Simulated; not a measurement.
Sr3SnO: pressure against volume

Sr3SnO, Pm-3m, a = 5.174 Å. The structure is a COD entry; whether it is the stable form wasn't checked. The program: PBE, PAW, 420 eV, Γ-centred 8×8×8 mesh on 5 atoms, Gaussian smearing 0.10 eV; no spin polarisation. Symmetry fixes shape and atoms, so the cell is only scaled; pressure is positive in compression.

| V (Å³/atom) | P (GPa) |
| --- | --- |
| 24.373 | 7.42 |
| 25.204 | 5.09 |
| 26.035 | 3.11 |
| 26.866 | 1.43 |
| 27.697 | 0.00 |
| 28.528 | -1.22 |
| 29.359 | ? |
| 30.467 | -3.40 |

**Question.** Take V0 = 27.697 Å³/atom, fit the third-order Birch–Murnaghan form to the other rows, and predict the missing pressure.

**Answer.** With the Eulerian strain f = ½[(V0/V)^(2/3) − 1] and y = P/[3f(1 + 2f)^(5/2)], the form is the line y = B0 + 1.5 B0 (B0′ − 4) f. Rows (f, y): 0.04448, 44.9; 0.03245, 44.7; 0.02106, 44.4; 0.01026, 44.2; -0.00976, 43.8; -0.03078, 43.2. Means f = 0.01128, y = 44.200; Σ(Δf)² = 0.003859, ΣΔfΔy = 0.08626; the slope is their ratio. y = 43.95 + 22.35 f GPa, so B0 = 44.0 GPa and B0′ = 4 + 2 × (22.35)/(3 × 43.95) = 4.34. At V = 29.359, f = -0.01905, y = 43.52 and P = -2.26 GPa. The run gave -2.26 GPa, the same to the digits shown.

Cost: 8 runs of about 1 core-minutes in all, on Intel Xeon Platinum 8581C (Emerald Rapids) (shared hosts).